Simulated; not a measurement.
## In2Au: single point with HF

In2Au:

```
Au In
1.0
     0.00000    3.25100    3.25100
     3.25100    0.00000    3.25100
     3.25100    3.25100    0.00000
Au In
1 2
Direct
  0.00000 0.00000 0.00000
  0.75000 0.75000 0.75000
  0.25000 0.25000 0.25000
```

| Property | Result |
| --- | --- |
| Program | unnamed code |
| Task | single point |
| Functional | HF |
| Potentials or basis | built-in PAW |
| Cutoff | 420 eV (not typed: the program's choice for these potentials) |
| k mesh | 4 × 4 × 4 |
| Occupations | fermi-dirac, width 0.05 eV |
| Spin | no spin polarisation |

- Pressure: 9.3 GPa
- Band gap on the k mesh: none (metal or under the smearing width)

Levels at points of the mesh, in eV from the Fermi level:
```tsv
k point	band 18	band 19	band 20	band 21	band 22	band 23	band 24	band 25	band 26	band 27
(0.00, 0.00, 0.00)	-12.31	-11.60	-11.60	3.19	5.01	5.01	5.01	5.85	5.85	5.85
(0.00, 0.00, -0.50)	-11.69	-11.52	-11.52	-10.53	1.58	1.58	4.75	5.81	5.90	5.90
(0.00, -0.50, -0.50)	-11.56	-11.56	-11.39	-9.41	-5.11	-5.11	-1.25	4.68	13.61	13.61
```

Wall time 25 s on 1 × NVIDIA H100 80GB HBM3 with 2 threads of AMD EPYC 7R13 Processor (Zen 3), with other jobs on the host, peak memory 1.9 GiB.

Caveat: the k mesh is coarse (spacing up to 0.42 Å⁻¹), so the values aren't converged, least of all with exact exchange; the PAW data sets come from PBE, with cores solved anew for the run's functional, which leaves a small shift of forces and pressure; the thresholds are loose for stress. The run has no spin-orbit coupling, so splittings on Au are missing.
